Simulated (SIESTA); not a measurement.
This SIESTA 5.4.2 run on GaAgS2 needs a look.

The input GaAgS2.fdf:

```
SystemName                      GaAgS2
SystemLabel                     GaAgS2
NumberOfSpecies                 3
NumberOfAtoms                   8
%block ChemicalSpeciesLabel
  1  47 Ag
  2  31 Ga
  3  16 S
%endblock ChemicalSpeciesLabel

LatticeConstant                 1.0 Ang
%block LatticeVectors
     4.0664465683    -4.0671056232     0.0000000000
     4.0664465683     4.0671056232     0.0000000000
    -4.0592258432     0.0000000000     5.1972312823
%endblock LatticeVectors
AtomicCoordinatesFormat         Ang
%block AtomicCoordinatesAndAtomicSpecies
     1.9294712786     3.0915086618     2.5868750957  1
     3.9854835884    -3.0905732275     0.0175406556  1
     1.9622451475    -1.0158409715     2.6412693183  2
     3.9816806461     1.0034159638     0.0140273272  2
     5.8685550147     1.1776548358     1.3299974713  3
     0.0732240474    -0.8835298914     3.9480455602  3
     3.8788022710    -1.1340920675     3.9058232533  3
     2.1194252187     0.8458603591     1.3298155682  3
%endblock AtomicCoordinatesAndAtomicSpecies

%block kgrid.MonkhorstPack
    5   0   0  0.0
    0   5   0  0.0
    0   0   5  0.0
%endblock kgrid.MonkhorstPack
XC.Functional                   VDW
XC.Authors                      DRSLL
PAO.BasisSize                   DZDP
PAO.EnergyShift                 0.01 Ry
Mesh.Cutoff                     800 Ry
OccupationFunction              FD
ElectronicTemperature           0.05 eV
MaxSCFIterations                75
SCF.MustConverge                false
SCF.Mixer.Method                Pulay
SCF.Mixer.Weight                0.25
SCF.Mixer.History               8
SCF.DM.Tolerance                5.0e-05
SCF.H.Tolerance                 1.0e-03 eV
WriteForces                     true
Charge.Mulliken                 end
MD.TypeOfRun                    Broyden
MD.Steps                        30
MD.MaxForceTol                  0.04 eV/Ang
MD.MaxDispl                     0.1 Ang
WriteCoorStep                   true
AtomCoorFormatOut               Fractional
%block PAO.PolarizationScheme
  Ag non-perturbative
  Ga non-perturbative
  S non-perturbative
%endblock PAO.PolarizationScheme
NetCharge                       -6.0
```

Potentials or basis: SG15 1.2 (PBE files) or PseudoDojo by element, DZDP (energy shift 0.01 Ry).

Command:

```sh
$ siesta < GaAgS2.fdf > GaAgS2.out 2>&1
```

GaAgS2.out:

```text
Version         : 5.4.2

                           ***********************
                           *  WELCOME TO SIESTA  *
                           ***********************

 NOTE: Siesta V5 introduces some new defaults for basis-set generation
 NOTE: which might lead to slightly different numerical results.
 NOTE: Please see the manual for full details and compatibility measures.

reinit: Reading from standard input
reinit: Dumping input in INPUT_TMP.02387
************************** Dump of input data file ****************************
SystemName                      GaAgS2
SystemLabel                     GaAgS2
NumberOfSpecies                 3
NumberOfAtoms                   8
%block ChemicalSpeciesLabel
  1  47 Ag
  2  31 Ga
  3  16 S
%endblock ChemicalSpeciesLabel
LatticeConstant                 1.0 Ang
[... 893 lines left out ...]
siesta: Exc     =     -1358.976538
siesta: EbV     =         0.000000
siesta: eta*DQ  =         0.000000
siesta: Emadel  =         0.000000
siesta: Emeta   =         0.000000
siesta: Emolmec =         0.000000
siesta: Ekinion =         0.000000
siesta: Eharris =     -8487.425220
siesta: Etot    =    -11296.416514
siesta: FreeEng =    -11296.463424

        iscf     Eharris(eV)        E_KS(eV)     FreeEng(eV)     dDmax    Ef(eV) dHmax(eV)
   scf:    1    -8487.425220   -11296.416514   -11296.463424  3.251067  4.116866163.358763
   scf:    2     7515.422501    -6293.431304    -6293.462424 18.596226  3.699419309.658220
   scf:    3   -14685.850120   -12396.177900   -12396.220316 18.331048  0.058947 61.039073
   scf:    4   -12612.307398   -12522.079444   -12522.132394  1.628995  0.410727 22.423698
   scf:    5   -12548.589156   -12545.032073   -12545.079698  1.964770  0.402090  4.080982
   scf:    6   -12544.991282   -12545.019862   -12545.067425  0.065938  0.373683  4.410107
   scf:    7   -12545.433578   -12545.599677   -12545.645757  0.151770  0.201339  1.541902
   scf:    8   -12545.650787   -12545.627026   -12545.673016  0.042233  0.156073  1.537987
   scf:    9   -12545.724782   -12545.718802   -12545.765154  0.086201  0.153449  0.244853
   scf:   10   -12545.720472   -12545.721421   -12545.767666  0.018301  0.147208  0.126898
   scf:   11   -12545.722458   -12545.722193   -12545.768460  0.004036  0.145745  0.014307
   scf:   12   -12545.722205   -12545.722200   -12545.768466  0.000462  0.144537  0.011577
   scf:   13   -12545.722216   -12545.722210   -12545.768472  0.000293  0.143781  0.000931
   scf:   14   -12545.722212   -12545.722211   -12545.768472  0.000130  0.143583  0.000101
   scf:   15   -12545.722212   -12545.722211   -12545.768472  0.000027  0.143549  0.000057

SCF Convergence by DM+H criterion
max |DM_out - DM_in|         :     0.0000271015
max |H_out - H_in|      (eV) :     0.0000567951
SCF cycle converged after 15 iterations
```

Among its messages:

```text
madelung: WARNING: Charged system, but not an atom or molecule.
madelung: WARNING: Continue only if you really know what you are doing.
madelung: WARNING: Energy correction terms can not be applied.
xc_check: WARNING: Pseudopotential generated with GGA PBE functional
```

Question: What happened, and what is wrong with the input?

Answer: The calculation hadn't finished when its time ran out. The input holds a flaw that was put in on purpose: net charge far too large (NetCharge = -6.0).

Run time: the vdW-DF relaxation behind this (8 atoms in its input) was stopped at its time limit after 4 min of wall time on one thread of Arm Neoverse V1. The host was shared with other jobs.
